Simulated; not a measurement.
## LiAu: course of a relaxation

These are results of DFT LDA, scalar-relativistic, plane waves, PAW, not measurements. (420 eV cutoff, 14×14×14 k-mesh, Gaussian smearing of 0.10 eV, no spin polarisation)

What was changed in CsAu: Cs → Li on all its sites, cell and atoms relaxed.

Spin–orbit coupling is left out, which can shift energies with elements as heavy as these.

Command:

```bash
dft run input.yaml --threads 1 --pin off --max-ram 2560MiB --backend cpu --events-out ev --progress --plain --runs-dir out
```

Input:

```yaml
crystal:
  lattice:
    - [3.1471747844, 0.0, 0.0]
    - [0.0, 3.1471747844, 0.0]
    - [0.0, 0.0, 3.1471747844]
  atoms:
    - { symbol: Li, position: [0.5, 0.5, 0.5] }
    - { symbol: Au, position: [0.0, 0.0, 0.0] }
basis:
  ecutwfc: 420
kpoints:
  mp_grid: { grid: [14, 14, 14] }
hamiltonian:
  xc: lda
scf:
  occupations: { method: gaussian, width: 0.1 }
output:
  forces: true
  stress: true
  eigenvalues: true
relax:
  adjacent_minimum: "off"
  f_tol: 0.01
  max_steps: 60
  cell: { stress_tol: 0.1 }
```

F is the free energy. Steps run on the plane waves of an earlier cell, but the last one, and at times one on the way, on a freshly chosen basis, so a repeated geometry can differ a little in energy.

Steps:

```
step F − F(1) (eV) largest force component (eV/Å) V (Å³/atom) P (GPa)
   1         0.0000                           0.000       15.586    -7.63
   2        -0.1082                           0.000       13.416     1.23
   3        -0.1095                           0.000       13.679    -0.41
   4        -0.1097                           0.000       13.613    -0.01
   5        -0.1091                           0.000       13.613    -0.01
```

Relaxed structure:

```xyz
2
Lattice="3.0083 0.0000 0.0000 0.0000 3.0083 0.0000 0.0000 0.0000 3.0083" Properties=species:S:1:pos:R:3 pbc="T T T"
Li    1.5042    1.5042    1.5042
Au    0.0000    0.0000    0.0000
```

It takes space group Pm-3m (No. 221, cubic). Conventional cell: a = 3.008 Å, b = 3.008 Å, c = 3.008 Å, α = 90.00°, β = 90.00°, γ = 90.00°. Li (site symmetry m-3m) has 8 Au at 2.61 Å as nearest neighbours. Around Au (site symmetry m-3m) lie 8 Li at 2.61 Å.

The run converged. The run took 16 s on 1 thread of Arm Neoverse V1, on a shared host, peak memory 0.34 GiB.